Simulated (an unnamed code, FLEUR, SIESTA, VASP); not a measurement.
Mg3Sb2: 4 runs at one level of theory

```
Sb Mg
1.0
     4.58200    0.00000    0.00000
    -2.29100    3.96813    0.00000
     0.00000    0.00000    7.24400
Sb Mg
2 3
Direct
  0.66667 0.33333 0.76500
  0.33333 0.66667 0.23500
  0.00000 0.00000 0.00000
  0.66667 0.33333 0.37000
  0.33333 0.66667 0.63000
```

Alike in all runs: task band structure; functional LDA; k mesh 7 × 7 × 4; occupations fermi-dirac, width 0.05 eV; no spin polarisation; no spin-orbit coupling. LDA stands for any of its common fits. Pressure is positive in compression and, in plane waves, holds the error of the finite cutoff. Gaps are the smaller of the mesh's and the band path's.

| program and potentials | plane-wave cutoff (eV) | notes | band gap (eV) | pressure (GPa) | largest force (eV/Å) |
| --- | --- | --- | --- | --- | --- |
| FLEUR, all-electron, FLAPW | - | - | 0.27 | - | - |
| unnamed code, all-electron LAPW, scalar-relativistic | - | - | 0.27 | -1.94 | 0.348 |
| SIESTA, files PseudoDojo sr-lda-0.4.1-standard, DZP (energy shift 0.003 Ry; two zetas on semicore shells) | - | atomic basis; 12 valence electrons an atom on average | 0.17 | -0.54 | 0.546 |
| VASP, LDA PAW files Mg, Sb, 520 eV | 520 | 3.2 valence electrons an atom on average | 0.24 | -1.99 | 0.373 |

Force on atom 1 (Sb), eV/Å:

```
                                                                                   program and potentials      x      y      z
                                                          unnamed, all-electron LAPW, scalar-relativistic  0.000  0.000  0.348
SIESTA, files PseudoDojo sr-lda-0.4.1-standard, DZP (energy shift 0.003 Ry; two zetas on semicore shells)  0.000  0.000  0.546
                                                                       VASP, LDA PAW files Mg, Sb, 520 eV  0.000  0.000  0.373
```

The band gap spans 0.17 (SIESTA, files PseudoDojo sr-lda-0.4.1-standard, DZP (energy shift 0.003 Ry; two zetas on semicore shells)) to 0.27 eV (FLEUR, all-electron, FLAPW), with all-electron results at 0.27. The pressure spans -1.99 (VASP, LDA PAW files Mg, Sb, 520 eV) to -0.54 GPa (SIESTA, files PseudoDojo sr-lda-0.4.1-standard, DZP (energy shift 0.003 Ry; two zetas on semicore shells)), with all-electron results at -1.94. Spin-orbit coupling, left out here, moves the band edges of heavy atoms. The paths' points differ, which is worth about 0.01 eV. Rows in atomic bases carry the error of their basis and grid, which can be large.

Differences between rows come from potentials, basis sets and numerical settings, since the functional is the same but for its coding. Runs on potential files found faulty are left out.

Time and hardware:

|  | FLEUR | unnamed code | SIESTA | VASP |
| --- | --- | --- | --- | --- |
| wall time | - | 16 s | - | - |
| run on | 4 cores (one MPI rank each) | 4 threads | 1 thread | 1 core |
| processor | Intel Xeon at 2.5 GHz (Skylake/Cascade Lake) | Intel Xeon at 2.5 GHz (Skylake/Cascade Lake) | Arm Neoverse V2 | AMD EPYC 7R13 (Zen 3) |
| launch command | `inpgen -f crystal.txt -profile fastHighL; mpirun -n 4 fleur_MPI -pe_per_kpt 1; mpirun -n 4 fleur_MPI -pe_per_kpt 1 (bands)` | `dft run input.yaml --threads 4 --pin off --max-ram 12288MiB --backend cpu --events-out ev --progress --plain --runs-dir out` | `siesta Mg3Sb2.fdf > Mg3Sb2.out 2>&1` | `mpirun -np 1 vasp_std > vasp.out` |

Each run was timed once on a host shared with other jobs, which can slow it. A time includes anything else that the run computed. The unnamed code was a development build.
